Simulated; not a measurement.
Input and command of a calculation (plane waves; scalar-relativistic PAW potentials unless the input names others):

```yaml
crystal:
  lattice:
    - [2.50859829, 0.0, 0.0]
    - [-1.25429914, 2.17250985, 0.0]
    - [0.0, 0.0, 2.69478681]
  atoms:
    - { symbol: Nb, position: [0.0, 0.0, 0.0] }
    - { symbol: B, position: [0.3333333333, 0.6666666667, 0.5] }
    - { symbol: B, position: [0.6666666667, 0.3333333333, 0.5] }
basis:
  ecutwfc: 420
kpoints:
  mp_grid: { grid: [15, 15, 12] }
hamiltonian:
  xc: pbe
scf:
  occupations: { method: gaussian, width: 0.1 }
  max_iter: 80
output:
  forces: true
  eigenvalues: true
  stress: true
```

```bash
dft run input.yaml --threads 1 --pin off --max-ram 2560MiB --backend cpu --events-out ev --progress --plain --runs-dir out
```

Abridged log:
```
Basis set: ecut = 420 eV, 291 PW (Γ), exchange–correlation on 36×36×40 points (8 copies of the dense FFT grid, shifted against one another)
Bands: 14, of which v1, the nominal top of the filled ones, is band 10 counted from 1 (9 counted from 0)
Symmetry: 24 space group operations
k-points: 189 of 2700
SCF iter   1: F=—  HF=-4851.505390 eV  |F-HF|=—  |Δ(HF+E_count)|=         —  Δρ=1.11e-1  dr2=2.15e0  ethr=1.77e-3  ⟨swp⟩=5.2  Hψ=15893  notcnv=0
SCF iter   2: F=—  HF=-4851.166669 eV  |F-HF|=—  |Δ(HF+E_count)|=   3.39e-1  Δρ=7.94e-2  dr2=1.18e0  ethr=1.77e-3  ⟨swp⟩=2.0  Hψ=4853  notcnv=0  defer=100
SCF iter   3: F=—  HF=-4850.767334 eV  |F-HF|=—  |Δ(HF+E_count)|=   3.99e-1  Δρ=8.74e-3  dr2=9.46e-3  ethr=1.77e-3  ⟨swp⟩=3.0  Hψ=4948  notcnv=0  defer=100
SCF iter   4: F=—  HF=-4850.765234 eV  |F-HF|=—  |Δ(HF+E_count)|=   2.10e-3  Δρ=7.87e-4  dr2=8.90e-5  ethr=4.98e-5  ⟨swp⟩=1.6  Hψ=4538  notcnv=0  defer=96
SCF iter   5: F=—  HF=-4850.765218 eV  |F-HF|=—  |Δ(HF+E_count)|=   1.65e-5  Δρ=1.22e-4  dr2=1.38e-6  ethr=4.68e-7  ⟨swp⟩=2.1  Hψ=4122  notcnv=0  defer=96
SCF iter   6: F=-4850.765217 eV  HF=-4850.765217 eV  |F-HF|=1.97e-9  |Δ(HF+E_count)|=   3.91e-7  Δρ=2.85e-5  dr2=2.74e-8  ethr=5.26e-10  ⟨swp⟩=8.9  Hψ=14536  notcnv=0
SCF 1 converged in 6 iterations: F = -4850.765217 eV  dr2 = 2.74e-8
SCF converged after 6 iterations
Free energy (F): -4850.765217 eV
Harris-Foulkes:  -4850.765217 eV  (|F-HF|=1.97e-9)
Internal energy: -4850.762869 eV  (E = F + TS)
E sigma→0 (E₀):  -4850.764043 eV
Entropy (-TS):   -0.002349 eV (-0.783 meV/atom)
Fermi energy:    34.400483 eV
--- Forces (eV/Å), atoms counted from 1 ---
  atom   1  Nb     0.00000000     0.00000000     0.00000000
  atom   2  B      0.00000000     0.00000000     0.00000000
  atom   3  B      0.00000000     0.00000000     0.00000000
--- Stress (GPa, compression-positive) ---
      639.491399       0.000000       0.000000
        0.000000     639.491399       0.000000
        0.000000       0.000000     632.928971
  P = ⅓ Tr σ = 637.3039 GPa (6373.039 kbar)
```

**Question.** The run was meant for a cell not far from equilibrium. What should be changed?

**Answer.** The fault is a lattice far too small (lattice vectors times 0.800). Setting it back cures it. The run converged all the same, with an energy at zero smearing 5.2 eV/atom above the reference's, pressure 637.30 GPa, largest force 0.000 eV/Å, no gap on the mesh, so convergence alone doesn't show that an input is right. A reference run of the cell with lattice vectors 3.1357 0.0000 0.0000; -1.5679 2.7156 0.0000; 0.0000 0.0000 3.3685 Å and the atoms in their places converged, and the end of its own relaxation has pressure -7.96 GPa, largest force 0.000 eV/Å, no gap on the mesh (its cell was held, or driven to that pressure on purpose).

It took 1.6 s on 1 thread of Intel(R) Xeon(R) 6975P-C (Granite Rapids) (shared host), peak memory 0.34 GiB.